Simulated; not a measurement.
**How far is PAW off for ThP?**

```
CELL_PARAMETERS angstrom
0.00000 2.91350 2.91350
2.91350 0.00000 2.91350
2.91350 2.91350 0.00000
ATOMIC_POSITIONS crystal
Th 0.00000 0.00000 0.00000
P 0.50000 0.50000 0.50000
```

Atoms are numbered in the order listed.

The cell is COD entry 2300553, as deposited and not checked against the literature; nothing was relaxed.

Spin–orbit coupling is left out, though it moves levels of the heavy atoms by tenths of an eV or more.

All numbers are computed: DFT, LDA, PAW with the program's default frozen-core files, scalar-relativistic; DFT, LDA, all-electron LAPW, scalar-relativistic.

For PAW: a Γ-centred 12×12×12 k mesh, Fermi–Dirac smearing of 0.03 eV, cutoff 420 eV, no spin polarisation; the PAW files were made with PBE, and the program remakes their frozen cores for this functional. LAPW targets a basis error of 0.25 meV/atom. The runs share mesh, smearing and spin set-up. Plane-wave (PAW) pressures include the program's estimate of the Pulay term.

Stress and pressure are positive in compression.

Levels count from the Fermi level.

PAW results:

| quantity | PAW |
| --- | --- |
| pressure (GPa) | -3.21 |
| highest filled level at X (eV) | -1.519 |
| lowest empty level at X (eV) | 1.925 |
| highest filled level at L (eV) | -3.419 |
| lowest empty level at L (eV) | 1.002 |
| highest filled level at Γ (eV) | -1.645 |
| lowest empty level at Γ (eV) | 0.135 |

Problem. What does all-electron LAPW give for the same quantities?

Solution. 
| quantity | LAPW |
| --- | --- |
| pressure (GPa) | -3.15 |
| highest filled level at X (eV) | -1.519 |
| lowest empty level at X (eV) | 1.933 |
| highest filled level at L (eV) | -3.421 |
| lowest empty level at L (eV) | 1.006 |
| highest filled level at Γ (eV) | -1.646 |
| lowest empty level at Γ (eV) | 0.133 |

Of two timed runs behind this (inputs of 2 atoms), the shorter took 3.7 s of wall time and the longer 15 s, on one thread of Intel Xeon Platinum 8488C (Sapphire Rapids), where recorded. Launch command of the longer: `dft run input.yaml --threads 1 --pin off --max-ram 2048MiB --backend cpu --events-out ev --progress --plain --runs-dir out`. Some hosts were shared, and the program was a development build.
